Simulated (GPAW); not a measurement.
# Ti: relaxation of cell and atoms with PBEsol

The system is Ti.

```
Ti
1.0
     0.00000    2.03000    2.03000
     2.03000    0.00000    2.03000
     2.03000    2.03000    0.00000
Ti
1
Direct
  0.00000 0.00000 0.00000
```

This isn't the form of Ti at room conditions, which is hcp.

| Property | Result |
| --- | --- |
| Program | GPAW 26.7.0 |
| Task | relaxation of cell and atoms |
| Functional | PBEsol |
| Potentials or basis | PAW data sets generated in the run's folder for this functional |
| Cutoff | 600 eV |
| Basis | pw |
| k mesh | 11 × 11 × 11 |
| Occupations | fermi-dirac, width 0.05 eV |
| Spin | no spin polarisation |
| Maxiter | 150 |
| Optimizer | BFGS |
| Fmax | 0.02 eV/Å |
| Max steps | 60 |
| Convergence | density=1e-05 forces=0.0001 |

- Relaxed volume: 16.59 Å³/atom
- Relaxed cell: a = 2.863 Å, b = 2.863 Å, c = 2.863 Å, α = 60.00°, β = 60.00°, γ = 60.00°
- Space group after relaxing (to 0.05 Å): Fm-3m (No. 225)
- Energy gained by relaxing: -0.3 meV/atom
- Ionic steps: 3
- Pressure after relaxing: 0.0 GPa
- Band gap on the k mesh: none (metal or under the smearing width)

Step by step:
```tsv
step	energy change (eV)	largest force (eV/Å)	pressure (GPa)	volume (Å³)
1	0.0000	0.0000	-0.95	16.73
2	0.0001	0.0000	-0.47	16.66
3	0.0003	0.0000	0.00	16.59
```

Final structure:
```yaml
crystal:
  lattice:
    - [0.00000, 2.02438, 2.02438]
    - [2.02438, 0.00000, 2.02438]
    - [2.02438, 2.02438, 0.00000]
  atoms:
    - { symbol: Ti, position: [0.00000, 0.00000, 0.00000] }
```

Levels at points of the mesh, in eV from the Fermi level:
| k point | band 2 | band 3 | band 4 | band 5 | band 6 | band 7 | band 8 | band 9 | band 10 |
| --- | --- | --- | --- | --- | --- | --- | --- | --- | --- |
| (0.00, 0.00, 0.00) | -32.27 | -32.27 | -32.27 | -6.17 | 0.92 | 0.92 | 0.92 | 2.65 | 2.65 |

Wall time 24 s on 1 thread of Arm Neoverse V2, with other jobs on the host, peak memory 0.15 GiB.

Caveat: the real-space grid changes only in steps as the cell moves.
